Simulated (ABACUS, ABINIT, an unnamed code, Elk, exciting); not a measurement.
## Cost and result for the band gap of InP

**What was measured.** The band gap of InP (F-43m) is reported as 1.42 eV (arxiv:cond-mat/0006134). The runs below try to reproduce it.

Symmetry: F-43m, No. 216, cubic system. Conventional cell: a = 5.861 Å, b = 5.861 Å, c = 5.861 Å, α = 90.00°, β = 90.00°, γ = 90.00°. Around In (site symmetry -43m) lie 4 P at 2.54 Å. P (site symmetry -43m) is surrounded by 4 In at 2.54 Å.

```tsv
rung	level	program and potentials	cutoff (eV)	k mesh	smearing	task	spin	core time	chip	band gap (eV)	miss (eV)	notes
GGA	PBEsol	unnamed code, all-electron LAPW, scalar-relativistic	-	8 × 8 × 8	gaussian 0.05	single point	off	8.3 s	Arm Neoverse V2	0.61	-0.81	-
GGA	PBE	unnamed code, all-electron LAPW, scalar-relativistic	-	6 × 6 × 6	fermi-dirac 0.02	single point	off	8.7 s	Intel Xeon Skylake/Cascade Lake	0.71	-0.71	-
GGA	PBE	ABINIT, SPMS NC PBE v1.0	680	6 × 6 × 6	fermi-dirac 0.05	single point	off	-	Arm Neoverse V1	0.71	-0.71	-
GGA	OLYP	ABACUS, PseudoDojo NC SR 0.5 PBE standard, plane waves	966	6 × 6 × 6	fermi-dirac 0.05	single point	off	-	Intel Xeon Platinum 8488C Sapphire Rapids	1.01	-0.41	potentials made for PBE
LDA	LDA	ABACUS, GBRV ultrasoft 1.5 LDA, plane waves	544	6 × 6 × 6	fermi-dirac 0.05	single point	off	-	Intel Xeon 6975P-C Granite Rapids	0.45	-0.97	-
LDA	LDA	unnamed code, all-electron LAPW, relativistic spinors	-	6 × 6 × 6	fermi-dirac 0.05	band structure	SOC, no magnetisation	53 s	Arm Neoverse V2	0.45	-0.97	-
GGA	BP86	ABINIT, JTH PAW PBE v2.0	544	8 × 8 × 8	fermi-dirac 0.05	band structure	off	-	Arm Neoverse V1	0.61	-0.81	potentials made for PBE
GGA	PBEsol	Elk, all-electron APW+lo	-	8 × 8 × 8	fermi-dirac 0.05	band structure	off	-	Arm Neoverse V1	0.61	-0.81	-
GGA	PBE	ABINIT, PseudoDojo NC FR PBE v0.4 standard	844	6 × 6 × 6	fermi-dirac 0.05	single point	SOC, no magnetisation	-	Arm Neoverse V2	0.68	-0.74	-
LDA	LDA	exciting, all-electron LAPW+lo, shipped species files, valence relativity iora*	-	8 × 8 × 8	fermi-dirac 0.05	band structure	off	-	Arm Neoverse V1	0.48	-0.94	-
GGA	PBE	ABINIT, unnamed-code NC PBE	952	8 × 8 × 8	fermi-dirac 0.05	band structure	off	-	Intel Xeon Platinum 8375C Ice Lake	0.71	-0.71	-
```

Times are single runs on shared hosts and different chips, so they are rough; meshes, cutoffs and the tasks' sizes weigh on the time. Gaps are the least found on the k mesh or the band path, and a mesh can miss the band edges. Smearing widths are in eV. The cell comes from a database and isn't always the measured one. Meshes differ between rows, which moves values too. All levels ran on this one cell, unrelaxed unless noted. Meshes are those of the run's cell of 2 atoms unless a note names another. Misses use the values as printed. Runs on faulty files, with rough fits or with known faults for this quantity aren't shown.

By rung: LDA 0.45 to 0.48; LDA with SOC 0.45; GGA 0.61 to 1.01; GGA with SOC 0.68 (eV). Measured: 1.42 eV (arxiv:cond-mat/0006134). Closest is OLYP (-0.41 eV), and PBE misses by -0.71 eV on plain settings. LDA and GGA gaps fall short mostly because these functionals lack the derivative discontinuity; the runs are for a static lattice, while measurements hold temperature and zero-point motion.

Every functional here underestimates the gap of InP, and every GGA value lies above every LDA value. PBE gives 0.71 eV both all-electron and with two sets of pseudopotentials, so its shortfall belongs to the functional rather than to the treatment of the core.

The gap is direct at Γ, between a valence top of mainly P 3p character and an antibonding conduction edge with strong In 5s weight. That s-like state reaches into the core region, where density gradients are large, so gradient corrections probably raise it relative to the p states. OLYP's larger gap may reflect its different exchange, but the mismatched potentials could also contribute.

Spin-orbit coupling splits the P-derived valence top and pushes its upper branch upwards, which fits the slightly smaller PBE gap of 0.68 eV; the LDA rows don't resolve such a lowering. Since the antibonding edge is sensitive to volume, the ranking at this common cell need not survive at each functional's own equilibrium lattice constant.
